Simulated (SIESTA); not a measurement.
A run of SIESTA 5.4.2 is set up as follows.

The input Cu2S.fdf:

```
SystemName                      Cu2S
SystemLabel                     Cu2S
NumberOfSpecies                 2
NumberOfAtoms                   3
%block ChemicalSpeciesLabel
  1  29 Cu
  2  16 S
%endblock ChemicalSpeciesLabel

LatticeConstant                 1.0 Ang
%block LatticeVectors
     0.0000000000     2.7764780000     2.7764780000
     2.7764780000     0.0000000000     2.7764780000
     2.7764780000     2.7764780000     0.0000000000
%endblock LatticeVectors
AtomicCoordinatesFormat         Fractional
%block AtomicCoordinatesAndAtomicSpecies
     0.2500000000     0.2500000000     0.2500000000  1  Cu
     0.7500000000     0.7500000000     0.7500000000  1  Cu
     0.0000000000     0.0000000000     0.0000000000  2  S
%endblock AtomicCoordinatesAndAtomicSpecies

%block kgrid.MonkhorstPack
    8   0   0  0.0
    0   8   0  0.0
    0   0   8  0.0
%endblock kgrid.MonkhorstPack
XC.Functional                   GGA
XC.Authors                      PBE
PAO.BasisSize                   DZP
PAO.EnergyShift                 0.002 Ry
Mesh.Cutoff                     800 Ry
OccupationFunction              FD
ElectronicTemperature           0.05 eV
MaxSCFIterations                120
SCF.MustConverge                false
SCF.Mixer.Method                Pulay
SCF.Mixer.Weight                0.25
SCF.Mixer.History               8
SCF.DM.Tolerance                5.0e-05
SCF.H.Tolerance                 1.0e-03 eV
WriteForces                     true
Charge.Mulliken                 end
```

Potentials or basis: PseudoDojo 0.4 standard (PBE files), DZP (energy shift 0.002 Ry).

The run is started by

```sh
$ siesta < Cu2S.fdf > Cu2S.out 2>&1
```

(1) Predict the pressure.

(2) Predict the band gap on the k mesh.

Answers

(1) 2.8 GPa.

(2) none (metal or under the smearing width).

Caveat: semicore shells carry a single zeta, which can move pressures by several GPa and volumes by a few percent; the basis of atomic orbitals isn't converged, which shifts pressures, moduli and gaps; the run has no spin polarisation.

The PBE single point behind this (3 atoms in its input) took 71 s of wall time on one thread of Intel Xeon Platinum 8223CL (Skylake/Cascade Lake). The host was shared with other jobs.
